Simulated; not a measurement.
Set up this calculation, as the native input.

```yaml
Task: band structure
Functional: HSE06
Potentials_or_basis: built-in PAW
Cutoff: "420 eV (not typed: the program's choice for these potentials)"
k_mesh: 4 × 4 × 4
Occupations: fermi-dirac, width 0.05 eV
Spin: collinear spin, ferromagnetic start
Starting_moments: "[0.0, 4.0] μB"
Path: "[[\"G\", \"X\", \"M\", \"G\", \"Z\", \"R\", \"A\", \"Z\"], [\"X\", \"R\"], [\"M\", \"A\"]]"
Points_for_each_segment_of_the_path: 4
```

Crystal: MnAu.

```xyz
2
Lattice="3.1887 0.0000 0.0000 0.0000 3.1887 0.0000 0.0000 0.0000 3.3099" Properties=species:S:1:pos:R:3 pbc="T T T"
Au    0.0000    0.0000    0.0000
Mn    1.5944    1.5944    1.6549
```

The cell comes from a database or a generator and needn't be the stable form of this composition.

The input as run:

input

```
crystal:
  lattice:
    - [3.188725, 0.0, 0.0]
    - [0.0, 3.188725, 0.0]
    - [0.0, 0.0, 3.309863]
  atoms:
    - { symbol: Au, position: [0.0, 0.0, 0.0] }
    - { symbol: Mn, position: [0.5, 0.5, 0.5], spin: 4.0 }
hamiltonian:
  xc: hse06
  pseudopotentials: { kind: paw }
magnetization:
  spin_polarized: true
kpoints:
  mp_grid: { grid: [4, 4, 4] }
  band_path:
    path:
      - [[0.0, 0.0, 0.0], [0.0, 0.5, 0.0], [0.5, 0.5, 0.0], [0.0, 0.0, 0.0], [0.0, 0.0, 0.5], [0.0, 0.5, 0.5], [0.5, 0.5, 0.5], [0.0, 0.0, 0.5]]
      - [[0.0, 0.5, 0.0], [0.0, 0.5, 0.5]]
      - [[0.5, 0.5, 0.0], [0.5, 0.5, 0.5]]
    npoints: 4
scf:
  occupations: { method: fermi_dirac, width: 0.05 }
  n_extra_bands: 6
output:
  forces: true
  stress: true
  eigenvalues: true
  fatbands: false
  write_density: true
  write_potential: true
  elf: true
  volumetric_format: npy
```

It gave:

```yaml
Pressure: 1.3 GPa
Band_gap_on_the_k_mesh: none (metal or under the smearing width)
Net_moment: 4.53 μB per cell
Absolute_moment: 4.78 μB per cell
Site_moments: Au +0.07; Mn +4.41 μB
```

Caveat: the k mesh is coarse (spacing up to 0.49 Å⁻¹), so the values aren't converged, least of all with exact exchange; the magnetic or orbital state may not be the lowest; spin-orbit coupling is left out, which moves the levels of the heavy elements; the PAW data sets come from PBE, with cores solved anew for the run's functional, which leaves a small shift of forces and pressure; the thresholds are loose for stress.

It took 2.3 min on 1 × NVIDIA H100 80GB HBM3 with 2 threads of AMD EPYC 7R13 Processor (Zen 3), on a shared host, peak memory 1.6 GiB.
